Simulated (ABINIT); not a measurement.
# InTe (Fm-3m) in ABINIT: reference runs

Aim: a first look at InTe with PBE, on the cell as given and on a disturbed one.

All numbers are computed with ABINIT 10.8.3 (patched build); they aren't measurements. Logs are shortened: lines on timing, memory, paths and dates and some standing lists are left out, and cuts for length are marked. The log counts tension as positive stress, the text compression.

### 1 The crystal as given

The structure is cubic, space group Fm-3m (No. 225). The conventional cell has a = 6.160 Å, b = 6.160 Å, c = 6.160 Å, α = 90.00°, β = 90.00°, γ = 90.00°. Around Te (site symmetry m-3m) lie 6 In at 3.08 Å. Around In (site symmetry m-3m) lie 6 Te at 3.08 Å.

### 2 Single point, PBE

run.abi reads:

```
# Pseudopotentials
pp_dirpath "./"
pseudos "Te.GGA_PBE-JTH.xml, In.GGA_PBE-JTH.xml"

# Structure
structure "poscar:POSCAR"
natom 2

# Plane-wave basis
ecut 22.0
pawecutdg 44.0

# k points
kptopt 1
ngkpt 8 8 8
nshiftk 1
shiftk 0.0 0.0 0.0

# Exchange and correlation
ixc 11

# Bands and occupations
nband 14
occopt 3
tsmear 0.00183747

# SCF cycle
nstep 100
tolvrs 1.0e-9

# Output
iomode 3
prtwf 0
prtden 0
prteig 0
prtebands 0
enunit 2
```

POSCAR reads:

```
InTe
1.0
    0.0000000000      3.0800000000      3.0800000000
    3.0800000000      0.0000000000      3.0800000000
    3.0800000000      3.0800000000      0.0000000000
Te In
1 1
Direct
    0.5000000000      0.5000000000      0.5000000000  Te
    0.0000000000      0.0000000000      0.0000000000  In
```

Potentials or basis: JTH PAW PBE v2.0.

Command:

```sh
$ abinit run.abi > log 2>&1
```

run.abo:

```text
.Version 10.8.3 of ABINIT
 Symmetries : space group Fm -3 m (#225); Bravais cF (face-center cubic)
================================================================================
 Values of the parameters that define the memory need of the present run
     intxc =       0    ionmov =       0      iscf =      17    lmnmax =      18
     lnmax =       6     mgfft =      36  mpssoang =       3    mqgrid =    3001
     natom =       2  nloc_mem =       2    nspden =       1   nspinor =       1
    nsppol =       1      nsym =      48    n1xccc =       1    ntypat =       2
    occopt =       3   xclevel =       2
       mpw =        1964          nfft =       46656          nkpt =          29
 PAW method is used; the additional fine FFT grid is defined by:
   mgfftf=        50    nfftf =    125000
================================================================================
================================================================================

--------------------------------------------------------------------------------
------------- Echo of variables that govern the present computation ------------
--------------------------------------------------------------------------------
 -outvars: echo values of preprocessed input variables --------
            acell      1.0000000000E+00  1.0000000000E+00  1.0000000000E+00 Bohr
              amu      1.27600000E+02  1.14820000E+02
             ecut      2.20000000E+01 Hartree
           enunit           2
              ixc          11
         kptrlatt        8    0    0      0    8    0      0    0    8
          kptrlen      6.58498164E+01
            natom           2
            nband          14
            ngfft          36      36      36
          ngfftdg          50      50      50
             nkpt          29
            nstep         100
             nsym          48
           ntypat           2
           occopt           3
        pawecutdg      4.40000000E+01 Hartree
         pawxcdev           0
           prtden           0
        prtebands           0
           prteig           0
            prtwf           0
            rprim      0.0000000000E+00  5.8203564678E+00  5.8203564678E+00
                       5.8203564678E+00  0.0000000000E+00  5.8203564678E+00
                       5.8203564678E+00  5.8203564678E+00  0.0000000000E+00
          spgroup         225
           tolvrs      1.00000000E-09
           tsmear      1.83747000E-03 Hartree
            typat      1  2
           useylm           1
           xangst      3.0800000000E+00  3.0800000000E+00  3.0800000000E+00
                       0.0000000000E+00  0.0000000000E+00  0.0000000000E+00
            xcart      5.8203564678E+00  5.8203564678E+00  5.8203564678E+00
                       0.0000000000E+00  0.0000000000E+00  0.0000000000E+00
             xred      5.0000000000E-01  5.0000000000E-01  5.0000000000E-01
                       0.0000000000E+00  0.0000000000E+00  0.0000000000E+00
            znucl       52.00000   49.00000

[... 136 lines left out ...]
 frms,max,avg= 0.0000000E+00 0.0000000E+00   0.000E+00  0.000E+00  0.000E+00 h/b

 cartesian forces (eV/Angstrom) at end:
    1     -0.00000000000000    -0.00000000000000    -0.00000000000000
    2     -0.00000000000000    -0.00000000000000    -0.00000000000000
 frms,max,avg= 0.0000000E+00 0.0000000E+00   0.000E+00  0.000E+00  0.000E+00 e/A
 length scales=  1.000000000000  1.000000000000  1.000000000000 bohr
              =  0.529177210544  0.529177210544  0.529177210544 angstroms
 Fermi (or HOMO) energy (hartree) =  -0.04180   Average Vxc (hartree)=  -0.35668
 Eigenvalues (hartree) for nkpt=  29  k points:
 kpt#   1, nband= 14, wtk=  0.00195, kpt=  0.0000  0.0000  0.0000 (reduced coord)
  -0.58645   -0.58645   -0.58556   -0.58556   -0.58556   -0.50969   -0.12705   -0.10557
  -0.10557   -0.10557    0.15594    0.15599    0.15625    0.16115
      occupation numbers for kpt#   1
   2.00000    2.00000    2.00000    2.00000    2.00000    2.00000    2.00000    2.00000
   2.00000    2.00000    0.00000    0.00000    0.00000    0.00000
 prteigrs : prtvol=0 or 1, do not print more k-points.

 Fermi (or HOMO) energy (eV) =  -1.13746   Average Vxc (eV)=  -9.70569
 Eigenvalues (   eV  ) for nkpt=  29  k points:
 kpt#   1, nband= 14, wtk=  0.00195, kpt=  0.0000  0.0000  0.0000 (reduced coord)
 -15.95803  -15.95803  -15.93402  -15.93402  -15.93402  -13.86930   -3.45716   -2.87277
  -2.87277   -2.87277    4.24339    4.24475    4.25172    4.38506
 prteigrs : prtvol=0 or 1, do not print more k-points.

--- !EnergyTerms
iteration_state     : {dtset: 1, }
comment             : Components of total free energy in Hartree
kinetic             :  1.64420405475829E+01
hartree             :  2.32438264049513E+01
xc                  : -1.16375872263363E+01
Ewald energy        : -4.76729845229660E+01
psp_core            :  6.54353031106981E+00
local_psp           : -6.31199746897792E+01
PAW spherical_terms :  9.82095705159060E+00
internal            : -6.63801921238869E+01
'-kT*entropy'       : -4.01240132029811E-04
total_energy        : -6.63805933640189E+01
total_energy_eV     : -1.80630796526572E+03
...

--- !EnergyTermsDC
iteration_state     : {dtset: 1, }
comment             : '"Double-counting" decomposition of free energy'
band_energy         : -7.98631378204675E+00
Ewald energy        : -4.76729845229660E+01
psp_core            :  6.54353031106981E+00
xc_dc               : -2.71336594770582E+01
PAW spherical_terms :  9.86923634891057E+00
internal            : -6.63801911220906E+01
'-kT*entropy'       : -4.01240132029811E-04
total_energy_dc     : -6.63805923622226E+01
total_energy_dc_eV  : -1.80630793800546E+03
...

--- !EnergyTermsWithPAWCore
iteration_state     : {dtset: 1, }
comment             : 'Components of total free energy, including PAW core contributions'
Total energy        : -1.26763395122083E+04
Total energy DC     : -1.26763395112065E+04
Total energy (eV)   : -3.44940770651892E+05
Total energy DC (eV): -3.44940770624631E+05
...

 Cartesian components of stress tensor (hartree/bohr^3)
  sigma(1 1)= -9.99290757E-05  sigma(3 2)=  0.00000000E+00
  sigma(2 2)= -9.99290757E-05  sigma(3 1)=  0.00000000E+00
  sigma(3 3)= -9.99290757E-05  sigma(2 1)=  0.00000000E+00

-Cartesian components of stress tensor (GPa)         [Pressure=  2.9400E+00 GPa]
- sigma(1 1)= -2.94001491E+00  sigma(3 2)=  0.00000000E+00
- sigma(2 2)= -2.94001491E+00  sigma(3 1)=  0.00000000E+00
- sigma(3 3)= -2.94001491E+00  sigma(2 1)=  0.00000000E+00

== END DATASET(S) ==============================================================
================================================================================

 -outvars: echo values of variables after computation  --------
            acell      1.0000000000E+00  1.0000000000E+00  1.0000000000E+00 Bohr
           etotal     -6.6380592362E+01
            fcart     -0.0000000000E+00 -0.0000000000E+00 -0.0000000000E+00
                      -0.0000000000E+00 -0.0000000000E+00 -0.0000000000E+00
            rprim      0.0000000000E+00  5.8203564678E+00  5.8203564678E+00
                       5.8203564678E+00  0.0000000000E+00  5.8203564678E+00
                       5.8203564678E+00  5.8203564678E+00  0.0000000000E+00
           strten     -9.9929075698E-05 -9.9929075698E-05 -9.9929075698E-05
                       0.0000000000E+00  0.0000000000E+00  0.0000000000E+00
           xangst      3.0800000000E+00  3.0800000000E+00  3.0800000000E+00
                       0.0000000000E+00  0.0000000000E+00  0.0000000000E+00
             xred      5.0000000000E-01  5.0000000000E-01  5.0000000000E-01
                       0.0000000000E+00  0.0000000000E+00  0.0000000000E+00
 Calculation completed.
```

Wall time 26 s (1 thread of Arm Neoverse V1, shared host); peak memory 0.13 GiB.

What came out:

```
Free energy                                           : -1806.3079 eV
Pressure                                              : 2.9 GPa
Band gap on the k mesh                                : none (metal or under the smearing width)
Valence electrons inside the program's atomic spheres : Te 3.13; In 11.10
```

Levels at points of the mesh, in eV from the Fermi level:
```
           k point  band 5  band 6  band 7  band 8  band 9  band 10  band 11  band 12  band 13  band 14
(0.00, 0.00, 0.00)  -14.80  -12.73   -2.32   -1.74   -1.74    -1.74     5.38     5.38     5.39     5.52
(0.50, 0.00, 0.00)  -14.77  -11.56   -7.09   -1.48   -1.48     1.02     1.85     1.85     2.08     8.77
(0.50, 0.50, 0.00)  -14.75  -10.94   -5.37   -4.14   -3.38    -3.38     2.68     6.92     6.92     8.00
```

### 3 Single point, PBE (atoms moved at random, drawn with an rms of 0.05 Å)

Changes to run.abi since step 2:

```diff
@@ -5,4 +5,17 @@
 # Structure
-structure "poscar:POSCAR"
+acell 3*1.0 Angstrom
+rprim
+     0.0000000000     3.0800000000     3.0800000000
+     3.0800000000     0.0000000000     3.0800000000
+     3.0800000000     3.0800000000     0.0000000000
+ntypat 2
+znucl 52 49
 natom 2
+typat 1 2
+xred
+     0.5023910000     0.5056380000     0.4926300000
+     0.0002940000    -0.0120640000     0.0050460000
+chkprim 0
+chksymtnons 0
+tolsym 1.0e-6
```

Potentials or basis: JTH PAW PBE v2.0.

Command:

```sh
$ abinit run.abi > log 2>&1
```

run.abo:

```text
.Version 10.8.3 of ABINIT
 Symmetries : space group P1 (#  1); Bravais aP (primitive triclinic)
================================================================================
 Values of the parameters that define the memory need of the present run
     intxc =       0    ionmov =       0      iscf =      17    lmnmax =      18
     lnmax =       6     mgfft =      36  mpssoang =       3    mqgrid =    3001
     natom =       2  nloc_mem =       2    nspden =       1   nspinor =       1
    nsppol =       1      nsym =       1    n1xccc =       1    ntypat =       2
    occopt =       3   xclevel =       2
       mpw =        1964          nfft =       46656          nkpt =         260
 PAW method is used; the additional fine FFT grid is defined by:
   mgfftf=        50    nfftf =    125000
================================================================================
================================================================================

--------------------------------------------------------------------------------
[... 255 lines left out ...]
- sigma(2 2)= -2.96377057E+00  sigma(3 1)=  1.24854725E-02
- sigma(3 3)= -3.16091537E+00  sigma(2 1)=  6.39187895E-03

== END DATASET(S) ==============================================================
================================================================================

 -outvars: echo values of variables after computation  --------
            acell      1.8897261259E+00  1.8897261259E+00  1.8897261259E+00 Bohr
           etotal     -6.6380401826E+01
            fcart     -6.0750401782E-04  1.1975679464E-03 -2.3751766181E-03
                       6.0750401782E-04 -1.1975679464E-03  2.3751766181E-03
            rprim      0.0000000000E+00  3.0800000000E+00  3.0800000000E+00
                       3.0800000000E+00  0.0000000000E+00  3.0800000000E+00
                       3.0800000000E+00  3.0800000000E+00  0.0000000000E+00
           strten     -9.9094182174E-05 -1.0073651413E-04 -1.0743732983E-04
                      -1.0834376121E-07  4.2437258355E-07  2.1725554953E-07
           xangst      3.0746654400E+00  3.0646646800E+00  3.1047293200E+00
                      -2.1615440000E-02  1.6447200000E-02 -3.6251600000E-02
             xred      5.0239100000E-01  5.0563800000E-01  4.9263000000E-01
                       2.9400000000E-04 -1.2064000000E-02  5.0460000000E-03
 Calculation completed.
```

Wall time 3.5 min (1 thread of Arm Neoverse V1, shared host); peak memory 0.35 GiB.

Results:

| Quantity | Value |
| --- | --- |
| Free energy | -1806.3028 eV |
| Pressure | 3.0 GPa |
| Largest force | 0.140 eV/Å |
| Band gap on the k mesh | none (metal or under the smearing width) |
| Valence electrons inside the program's atomic spheres | Te 3.13; In 11.09 |

Forces on the atoms (eV/Å):
```
Te  -0.031  0.062 -0.122
In   0.031 -0.062  0.122
```

Stress tensor (GPa, compression positive):
```
 2.92 -0.01 -0.01
-0.01  2.96  0.00
-0.01  0.00  3.16
```

Levels at points of the mesh, in eV from the Fermi level:
| k point | band 7 | band 8 | band 9 | band 10 | band 11 | band 12 |
| --- | --- | --- | --- | --- | --- | --- |
| (0.00, 0.00, 0.00) | -2.32 | -1.74 | -1.74 | -1.73 | 5.20 | 5.24 |
| (0.50, 0.00, 0.00) | -7.10 | -1.49 | -1.49 | 1.02 | 1.85 | 1.86 |
| (0.00, 0.50, 0.00) | -7.09 | -1.49 | -1.48 | 1.01 | 1.84 | 1.85 |
| (0.50, 0.50, 0.00) | -5.40 | -4.11 | -3.38 | -3.37 | 2.67 | 6.92 |
| (0.00, 0.00, 0.50) | -7.09 | -1.50 | -1.48 | 1.01 | 1.84 | 1.86 |
| (0.50, 0.00, 0.50) | -5.38 | -4.15 | -3.38 | -3.36 | 2.66 | 6.92 |
| (0.00, 0.50, 0.50) | -5.37 | -4.16 | -3.38 | -3.36 | 2.66 | 6.92 |
| (0.50, 0.50, 0.50) | -7.10 | -1.50 | -1.49 | 1.02 | 1.85 | 1.86 |

### 4 Equation of state, PBE

run.abi reads:

```
ndtset 7
getwfk -1
scalecart1 3*0.9795861087
scalecart2 3*0.9864848297
scalecart3 3*0.9932883884
scalecart4 3*1.0000000000
scalecart5 3*1.0066227096
scalecart6 3*1.0131594038
scalecart7 3*1.0196128224

pp_dirpath "./"
pseudos "Te.GGA_PBE-JTH.xml, In.GGA_PBE-JTH.xml"

acell 4.3557777721 4.3557777721 4.3557777721 Angstrom
rprim
     0.0000000000     0.7071067812     0.7071067812
     0.7071067812     0.0000000000     0.7071067812
     0.7071067812     0.7071067812     0.0000000000
ntypat 2
znucl 52 49
natom 2
typat 1 2
xred
     0.5000000000     0.5000000000     0.5000000000
     0.0000000000     0.0000000000     0.0000000000

ecut 22.0
pawecutdg 44.0

kptopt 1
ngkpt 8 8 8
nshiftk 1
shiftk 0.0 0.0 0.0

ixc 11

nband 14
occopt 3
tsmear 0.05 eV

nstep 100
tolvrs 1.0e-9

iomode 3
prtwf 1
prtden 0
prteig 0
prtebands 0
```

Command:

```sh
$ abinit run.abi > log 2>&1
```

It took 2.6 min on 1 thread of Arm Neoverse V1, shared host; peak memory 0.18 GiB.

It converged, with:

- Equilibrium volume: 31.13 Å³/atom (rough: see the caveat)
- Bulk modulus: 40 GPa (rough)

Energy against volume, from the lowest point:
| volume (Å³/atom) | energy (meV/atom) |
| --- | --- |
| 27.465 | 69.40 |
| 28.049 | 47.00 |
| 28.634 | 29.59 |
| 29.218 | 16.64 |
| 29.802 | 7.67 |
| 30.387 | 2.23 |
| 30.971 | 0.00 |

Caveat: pressures at fixed basis lie under the slope of the energies; the minimum lies near or beyond the end of the volumes run.

### 5 Overview

| task | cell | gap on the mesh (eV) | pressure (GPa) |
| --- | --- | --- | --- |
| single point | as given | none | 2.9 |
| single point | atoms moved at random, drawn with an rms of 0.05 Å | none | 3.0 |
| equation of state | as given | - | - |

Alike in all rows: level PBE; potentials or basis JTH PAW PBE v2.0; no spin polarisation; k mesh 8 × 8 × 8; cutoff (eV) 599; smearing fermi-dirac 0.05 eV.

Caveats: pressures at fixed basis lie under the slope of the energies (some runs); the minimum lies near or beyond the end of the volumes run (some runs).

Absolute energies hang on the potentials; compare differences alone.
